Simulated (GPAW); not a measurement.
# BiClO (P4/nmm) in GPAW: notebook

One crystal, BiClO, is run at these levels: r2SCAN, PBE; tasks: band structure.

Program: GPAW 26.7.0. These are calculated values, not measurements. Logs are shortened: lines on timing, memory, paths and dates and some standing lists are left out, and cuts for length are marked. The log counts tension as positive stress, the text compression.

## (1) The structure

The structure is tetragonal, space group P4/nmm (No. 129). The conventional cell has a = 3.886 Å, b = 3.886 Å, c = 7.349 Å, α = 90.00°, β = 90.00°, γ = 90.00°. Bi (site symmetry 4mm) is surrounded by 4 O at 2.31 Å. Cl (site symmetry 4mm) is surrounded by 5 Bi at 3.06 to 3.50 Å and 4 O at 3.24 Å and 4 Cl at 3.50 Å. Around O (site symmetry -4m2) lie 4 Bi at 2.31 Å.

## (2) Band structure, r2SCAN

Input file run.py:

```python
from ase import Atoms
from ase.dft.bandgap import bandgap
from ase.io import write
from ase.units import GPa
from gpaw import GPAW, PW

atoms = Atoms(['Bi', 'Bi', 'Cl', 'Cl', 'O', 'O'],
              cell=[[3.88551, 0.0, 0.0],
                    [0.0, 3.88551, 0.0],
                    [0.0, 0.0, 7.3489]],
              scaled_positions=[[0.0, 0.5, 0.67096],
                                [0.5, 0.0, 0.32904],
                                [0.5, 0.0, 0.8528],
                                [0.0, 0.5, 0.1472],
                                [0.5, 0.5, 0.5],
                                [0.0, 0.0, 0.5]],
              pbc=True)

calc = GPAW(mode=PW(800),
            xc='MGGA_X_R2SCAN+MGGA_C_R2SCAN',
            kpts={'size': (5, 5, 3), 'gamma': True},
            occupations={'name': 'fermi-dirac', 'width': 0.05},
            nbands=45,
            convergence={'density': 1e-05, 'energy': 1e-05},
            maxiter=150,
            txt='gpaw.txt')
atoms.calc = calc
energy = atoms.get_potential_energy()
forces = atoms.get_forces()
stress = atoms.get_stress()
calc.write('gs.gpw')
write('result.traj', atoms)
print(f'Energy: {energy:.6f} eV')
print('Forces (eV/A):')
print(forces.round(4))
print('Stress (GPa):', (stress / GPa).round(3))
print('Fermi level:', round(calc.get_fermi_level(), 4), 'eV')
print(f'Gap: {bandgap(calc)[0]:.4f} eV, direct: {bandgap(calc, direct=True)[0]:.4f} eV')

path = atoms.cell.bandpath('GXMGZRAZ,XR,MA', npoints=100, eps=1e-4)
bs_calc = calc.fixed_density(kpts=path, symmetry='off', nbands=69,
                             convergence={'bands': 'CBM+6.0', 'eigenstates': 1e-6}, txt='bands.txt')
bs = bs_calc.band_structure()
bs.write('bs.json')
print(f'Gap on the path: {bandgap(bs_calc)[0]:.4f} eV')
```

Potentials or basis: GPAW PAW data sets (gpaw-data 1.2.1), pw.

Run with:

```bash
$ OMP_NUM_THREADS=1 python run.py
```

gpaw.txt:

```text
__  _  _
 | _ |_)|_||  |
 |__||  | ||/\| - 26.7.0

Input parameters:
  mode=PW(ecut=800.0),
  convergence={'density': 1e-05, 'energy': 1e-05},
  kpts=MonkhorstPack(size=(5, 5, 3), gamma=True),
  maxiter=150,
  nbands=45,
  occupations=Occupations(name='fermi-dirac', width=0.05),
  xc=XC(name='MGGA_X_R2SCAN+MGGA_C_R2SCAN')

Diagonalizing LCAO Hamiltonian
Converting LCAO to pw mode
   .---------.
  /|         |
 * |         |
 | |  Cl     |
 |Bi         |
 | |         |
 | |   O     |
 O |         |
 | |  Bi     |
 |Cl---------.
 |/         /
 *---------*

Atoms  # Å, Bohr magnetons
|   | symbol |        x |        y |        z |    initial magnetic moments |
|---|--------|----------|----------|----------|-----------------------------|
| 0 |     Bi | 0.000000 | 1.942755 | 4.930818 | ( 0.0000,  0.0000,  0.0000) |
| 1 |     Bi | 1.942755 | 0.000000 | 2.418082 | ( 0.0000,  0.0000,  0.0000) |
| 2 |     Cl | 1.942755 | 0.000000 | 6.267142 | ( 0.0000,  0.0000,  0.0000) |
| 3 |     Cl | 0.000000 | 1.942755 | 1.081758 | ( 0.0000,  0.0000,  0.0000) |
| 4 |      O | 1.942755 | 1.942755 | 3.674450 | ( 0.0000,  0.0000,  0.0000) |
| 5 |      O | 0.000000 | 0.000000 | 3.674450 | ( 0.0000,  0.0000,  0.0000) |

Unit cell  # Å
| periodic |        x |        y |        z |  lengths |    angles |
|----------|----------|----------|----------|----------|-----------|
|      yes | 3.885510 | 0.000000 | 0.000000 | 3.885510 | 90.000000 |
|      yes | 0.000000 | 3.885510 | 0.000000 | 3.885510 | 90.000000 |
|      yes | 0.000000 | 0.000000 | 7.348900 | 7.348900 | 90.000000 |

Number of symmetries: 8
Symmetry operations  # r_c * U_cc + t_c -> r_c
|   | kind |            matrix            |
|---|------|------------------------------|
| 0 |  E   |  1, 0, 0,  0, 1, 0,  0, 0, 1 |
| 1 |  σ   |  1, 0, 0,  0,-1, 0,  0, 0, 1 |
| 2 |  C2  |  0, 1, 0,  1, 0, 0,  0, 0,-1 |
| 3 |  S4  |  0, 1, 0, -1, 0, 0,  0, 0,-1 |
| 4 |  S4  |  0,-1, 0,  1, 0, 0,  0, 0,-1 |
| 5 |  C2  |  0,-1, 0, -1, 0, 0,  0, 0,-1 |
| 6 |  σ   | -1, 0, 0,  0, 1, 0,  0, 0, 1 |
| 7 |  C2  | -1, 0, 0,  0,-1, 0,  0, 0, 1 |

BZ-sampling:
  Number of BZ points: 75
  Number of IBZ points: 12

  Monkhorst-Pack size: [5, 5, 3]
  Monkhorst-Pack shift: [0, 0, 0]

K-points  # in reciprocal-cell coordinates
|     |                                coordinates |     weight |
|-----|--------------------------------------------|------------|
|   0 | (  0.00000000,   0.00000000,   0.00000000) | 0.01333333 |
|   1 | (  0.00000000,   0.00000000,   0.33333333) | 0.02666667 |
|   2 | (  0.20000000,   0.00000000,   0.00000000) | 0.05333333 |
|   3 | (  0.20000000,   0.00000000,   0.33333333) | 0.10666667 |
|   4 | (  0.20000000,   0.20000000,   0.00000000) | 0.05333333 |
|   5 | (  0.20000000,   0.20000000,   0.33333333) | 0.10666667 |
|   6 | (  0.40000000,   0.00000000,   0.00000000) | 0.05333333 |
|   7 | (  0.40000000,   0.00000000,   0.33333333) | 0.10666667 |
|   8 | (  0.40000000,   0.20000000,   0.00000000) | 0.10666667 |
|   9 | (  0.40000000,   0.20000000,   0.33333333) | 0.21333333 |
| ... |                                            |            |
|  11 | (  0.40000000,   0.40000000,   0.33333333) | 0.10666667 |

Plane wave coefficients: 5724
Cutoff: 800.0 eV

Spin-components: 1 (collinear spins)
Bands:           45
Projectors:      32
Spin-degeneracy: 2
Datatype:        complex128

Parallelization:
  kpt:    1
  domain: 1
  band:   1

Density:
  Valence electrons: 56.0
  Components: 1
  Grid points: [27 27 48]
  Charge: 0.0  # |e|

Potential:
  Grid points: [27 27 48]

species:
  Bi:
    name:    Bismuth
    Z:       83.0
    valence: 15
    core:    68
    charge:  0.0  # [|e|]
    compensation charges:
      type: gauss
      rc: 0.38  # [Å]
      lmax: 2
    cutoffs:
      filter: 2.23  # [Å]
      core: 2.33  # [Å]
    projectors
    | kind |    occ | energy [eV] | rcut [Å] |
    |------|--------|-------------|----------|
    |   6s |  2.000 |     -14.385 |    1.286 |
    |   6p |  3.000 |      -4.580 |    1.275 |
    |   5d | 10.000 |     -27.119 |    1.349 |
    |    s |        |      12.827 |    1.286 |
    |    p |        |      22.631 |    1.275 |
    |    d |        |       0.093 |    1.349 |

    Using partial waves for Bi as LCAO basis

  Cl:
    name:    Chlorine
    Z:       17.0
    valence: 7
    core:    10
    charge:  0.0  # [|e|]
    compensation charges:
      type: gauss
      rc: 0.25  # [Å]
      lmax: 2
    cutoffs:
      filter: 1.40  # [Å]
      core: 1.49  # [Å]
    projectors
    | kind |    occ | energy [eV] | rcut [Å] |
    |------|--------|-------------|----------|
    |   3s |  2.000 |     -20.689 |    0.794 |
    |   3p |  5.000 |      -8.594 |    0.794 |
    |    s |        |       6.523 |    0.794 |
    |    p |        |      18.617 |    0.794 |
    |    d |        |       0.000 |    0.794 |

    Using partial waves for Cl as LCAO basis

  O:
    name:    Oxygen
    Z:       8.0
    valence: 6
    core:    2
    charge:  0.0  # [|e|]
    compensation charges:
      type: gauss
      rc: 0.21  # [Å]
      lmax: 2
    cutoffs:
      filter: 1.17  # [Å]
      core: 0.83  # [Å]
    projectors
    | kind |    occ | energy [eV] | rcut [Å] |
    |------|--------|-------------|----------|
    |   2s |  2.000 |     -23.961 |    0.688 |
    |   2p |  4.000 |      -9.029 |    0.598 |
    |    s |        |       3.251 |    0.688 |
    |    p |        |      18.182 |    0.598 |
    |    d |        |       0.000 |    0.619 |

    Using partial waves for O as LCAO basis

Reference energy: -1198888.369299  # eV

eigensolver:
  PPCG
  Converge bands: occupied
  niter=2

density mixing:
  MSR1-Mixer
  Pratt-step length: 0.05
  Maximum mixing coefficient: 0.75
  Old densities: 10
  SVD Regularization: 0.005
  Good broyden scale: 1.0
  Trust region scale: 1.0
  Backstep threshold: 4.0
  History deletion threshold: 6.0
  Fourier metric: weight=20.0, sigma=0.015

occupation numbers:
  Fermi-Dirac:
    width: 0.0500  # eV

poisson solver:
  ecut: 6400.0  # eV

xc functional:
  name: MGGA_X_R2SCAN+MGGA_C_R2SCAN with 2 nearest neighbor stencil

convergence criteria:
[... 6 lines left out ...]
|iter     | |      energy | eigst |  dens |
|---------|-|-------------|-------|-------|
|iter:   1| |  -94.890746 | +0.27 |       |
|iter:   2| |  -78.426362 | -1.38 | -1.00 |
|iter:   3| |  -75.812620 | -1.09 | -1.04 |
|iter:   4| |  -75.964023 | -2.58 | -1.54 |
|iter:   5| |  -76.017683 | -2.84 | -1.79 |
|iter:   6| |  -76.012622 | -3.87 | -2.37 |
|iter:   7| |  -76.013300 | -4.72 | -2.91 |
|iter:   8| |  -76.013462 | -5.46 | -3.30 |
|iter:   9| |  -76.013466c| -6.34 | -3.73 |
|iter:  10| |  -76.013471c| -6.74 | -4.14 |
|iter:  11| |  -76.013471c| -7.84c| -4.67 |
|iter:  12| |  -76.013471c| -8.42c| -5.19c|

Converged in 12 steps
Energy contributions relative to reference atoms: (reference = -1198888.369299)

Energy contributions:
  Kinetic:          71.092663
  Coulomb:         -65.250968
  Zero:             -2.843372
  External:          0.000000
  Xc:              -79.011794
  Entropy:          -0.000000
  Spinorbit:         0.000000
  ----------------------------
  Free energy:     -76.013471
  Extrapolated:    -76.013471

dipole moment: (-40.560725, -40.560725, 0.000014)  # |e|*Ang

Fermi level: 6.199
Eigenvalues  # (at kpt = [0.000, 0.000, 0.000])
| band index |      eig [eV] | occ [0-2] |
|------------|---------------|-----------|
|          0 |       -18.095 |     2.000 |
|        ... |               |           |
|         20 |         3.155 |     2.000 |
|         21 |         3.155 |     2.000 |
|         22 |         3.229 |     2.000 |
|         23 |         3.229 |     2.000 |
|         24 |         3.625 |     2.000 |
|         25 |         3.625 |     2.000 |
[... 8 lines left out ...]
|         34 |        12.615 |     0.000 |
|         35 |        14.639 |     0.000 |
|        ... |               |           |
|         44 |        20.131 |     0.000 |

Gap: 3.135 eV
Transition (v -> c):
  (s=0, k=7, n=27, [0.40, 0.00, 0.33]) -> (s=0, k=1, n=28, [0.00, 0.00, 0.33])
Direct/indirect transitions are different
Direct gap: 3.606 eV
Transition at: (s=0, k=1, n=27, [0.00, 0.00, 0.33])

Forces  # eV/Ang
|       x |       y |        z |
|---------|---------|----------|
| 0.00000 | 0.00000 |  0.01136 |  # Bi   0
| 0.00000 | 0.00000 | -0.01136 |  # Bi   1
| 0.00000 | 0.00000 | -0.04367 |  # Cl   2
| 0.00000 | 0.00000 |  0.04367 |  # Cl   3
| 0.00000 | 0.00000 |  0.00000 |  # O    4
| 0.00000 | 0.00000 |  0.00000 |  # O    5

Stress tensor  # eV/Ang^3
|         x |         y |         z |
|-----------|-----------|-----------|
| -0.008992 |  0.000000 |  0.000000 |
|  0.000000 | -0.008992 |  0.000000 |
|  0.000000 |  0.000000 | -0.008840 |

# Writing to gs.gpw (mode='')
```

It took 17 min on 1 thread of Arm Neoverse V2, shared host; peak memory 1.3 GiB.

Results:

```
Free energy             : -76.0135 eV
Pressure                : 1.4 GPa
Largest force           : 0.044 eV/Å
Band gap on the k mesh  : 3.14 eV, indirect (least direct gap 3.61 eV)
Band gap along the path : 3.00 eV, indirect (least direct gap 3.46 eV)
```

Forces on the atoms (eV/Å):
```
Bi   0.000  0.000  0.011
Bi   0.000  0.000 -0.011
Cl   0.000  0.000 -0.044
Cl   0.000  0.000  0.044
O    0.000  0.000  0.000
O    0.000  0.000  0.000
```

Levels at the corners of the path, in eV from the valence-band top:
| point | band 25 | band 26 | band 27 | band 28 | band 29 | band 30 | band 31 | band 32 |
| --- | --- | --- | --- | --- | --- | --- | --- | --- |
| Γ | -1.20 | -1.20 | -1.07 | -0.77 | 3.53 | 4.19 | 5.80 | 5.80 |
| X | -1.05 | -1.05 | -0.09 | -0.09 | 5.06 | 5.06 | 5.68 | 5.68 |
| M | -0.83 | -0.83 | -0.82 | -0.82 | 4.55 | 4.55 | 6.38 | 6.38 |
| Γ | -1.20 | -1.20 | -1.07 | -0.77 | 3.53 | 4.19 | 5.80 | 5.80 |
| Z | -0.93 | -0.93 | -0.46 | -0.46 | 3.00 | 3.47 | 5.83 | 5.83 |
| R | -0.83 | -0.83 | -0.10 | -0.10 | 4.87 | 4.87 | 5.77 | 5.77 |
| A | -1.53 | -1.53 | -0.82 | -0.82 | 4.93 | 4.93 | 6.59 | 6.59 |
| Z | -0.93 | -0.93 | -0.46 | -0.46 | 3.00 | 3.47 | 5.83 | 5.83 |
| X | -1.05 | -1.05 | -0.09 | -0.09 | 5.06 | 5.06 | 5.68 | 5.68 |
| R | -0.83 | -0.83 | -0.10 | -0.10 | 4.87 | 4.87 | 5.77 | 5.77 |
| M | -0.83 | -0.83 | -0.82 | -0.82 | 4.55 | 4.55 | 6.38 | 6.38 |
| A | -1.53 | -1.53 | -0.82 | -0.82 | 4.93 | 4.93 | 6.59 | 6.59 |

Caveat: the PAW data sets were made with another functional, which shifts forces and pressure a little; spin-orbit coupling is left out, which as a rule narrows the gap of such compounds by several tenths of an eV; the mesh misses the band edges, which the band path finds closer together.

## (3) Band structure, PBE

Input file run.py:

```python
from ase.dft.bandgap import bandgap
from ase.io import read, write
from ase.units import GPa
from gpaw import GPAW, PW

atoms = read('POSCAR')

calc = GPAW(mode=PW(800),
            xc='PBE',
            kpts={'size': (7, 7, 4), 'gamma': True},
            occupations={'name': 'fermi-dirac', 'width': 0.05},
            nbands=45,
            convergence={'density': 1e-05, 'energy': 1e-05},
            maxiter=150,
            txt='gpaw.txt')
atoms.calc = calc
energy = atoms.get_potential_energy()
forces = atoms.get_forces()
stress = atoms.get_stress()
calc.write('gs.gpw')
write('result.traj', atoms)
print(f'Energy: {energy:.6f} eV')
print('Forces (eV/A):')
print(forces.round(4))
print('Stress (GPa):', (stress / GPa).round(3))
print('Fermi level:', round(calc.get_fermi_level(), 4), 'eV')
print(f'Gap: {bandgap(calc)[0]:.4f} eV, direct: {bandgap(calc, direct=True)[0]:.4f} eV')

path = atoms.cell.bandpath('GXMGZRAZ,XR,MA', npoints=80, eps=1e-4)
bs_calc = calc.fixed_density(kpts=path, symmetry='off', nbands=69,
                             convergence={'bands': 'CBM+6.0', 'eigenstates': 1e-6}, txt='bands.txt')
bs = bs_calc.band_structure()
bs.write('bs.json')
print(f'Gap on the path: {bandgap(bs_calc)[0]:.4f} eV')
```

Input file POSCAR:

```
BiClO
1.0
    3.8855100000      0.0000000000      0.0000000000
    0.0000000000      3.8855100000      0.0000000000
    0.0000000000      0.0000000000      7.3489000000
Bi Cl O
2 2 2
Direct
    0.0000000000      0.5000000000      0.6709600000
    0.5000000000      0.0000000000      0.3290400000
    0.5000000000      0.0000000000      0.8528000000
    0.0000000000      0.5000000000      0.1472000000
    0.5000000000      0.5000000000      0.5000000000
    0.0000000000      0.0000000000      0.5000000000
```

Potentials or basis: GPAW PAW data sets (gpaw-data 1.2.1), pw.

Run with:

```bash
$ OMP_NUM_THREADS=1 python run.py
```

Wall time 8.1 min (1 thread of Arm Neoverse V1, shared host); peak memory 1.1 GiB.

It converged, with:

```yaml
Free_energy: -30.8007 eV
Pressure: 3.9 GPa
Largest_force: 0.313 eV/Å
Band_gap_on_the_k_mesh: 2.59 eV, indirect (least direct gap 3.01 eV)
Band_gap_along_the_path: 2.59 eV, indirect (least direct gap 3.01 eV)
```

Forces on the atoms (eV/Å):
```
Bi   0.000  0.000  0.313
Bi   0.000  0.000 -0.313
Cl   0.000  0.000  0.012
Cl   0.000  0.000 -0.012
O    0.000  0.000  0.000
O    0.000  0.000  0.000
```

Stress tensor (GPa, compression positive):
```
3.92 0.00 0.00
0.00 3.92 0.00
0.00 0.00 3.81
```

Levels at the corners of the path, in eV from the valence-band top:
```
point  band 24  band 25  band 26  band 27  band 28  band 29  band 30  band 31  band 32  band 33
    Γ    -1.50    -1.12    -1.12    -1.03    -0.76     3.08     3.78     5.33     5.33     7.23
    X    -1.09    -0.97    -0.97    -0.09    -0.09     4.59     4.59     5.22     5.22     5.86
    M    -0.99    -0.76    -0.76    -0.72    -0.72     4.09     4.09     5.86     5.86     6.72
    Γ    -1.50    -1.12    -1.12    -1.03    -0.76     3.08     3.78     5.33     5.33     7.23
    Z    -1.34    -0.85    -0.85    -0.42    -0.42     2.59     3.00     5.35     5.35     7.08
    R    -1.12    -0.76    -0.76    -0.09    -0.09     4.39     4.39     5.30     5.30     5.59
    A    -1.85    -1.45    -1.45    -0.72    -0.72     4.48     4.48     6.07     6.07     6.57
    Z    -1.34    -0.85    -0.85    -0.42    -0.42     2.59     3.00     5.35     5.35     7.08
    X    -1.09    -0.97    -0.97    -0.09    -0.09     4.59     4.59     5.22     5.22     5.86
    R    -1.12    -0.76    -0.76    -0.09    -0.09     4.39     4.39     5.30     5.30     5.59
    M    -0.99    -0.76    -0.76    -0.72    -0.72     4.09     4.09     5.86     5.86     6.72
    A    -1.85    -1.45    -1.45    -0.72    -0.72     4.48     4.48     6.07     6.07     6.57
```

Caveat: spin-orbit coupling is left out, which as a rule narrows the gap of such compounds by several tenths of an eV. A hybrid or GW would open this gap; PBE tends to underestimate it.
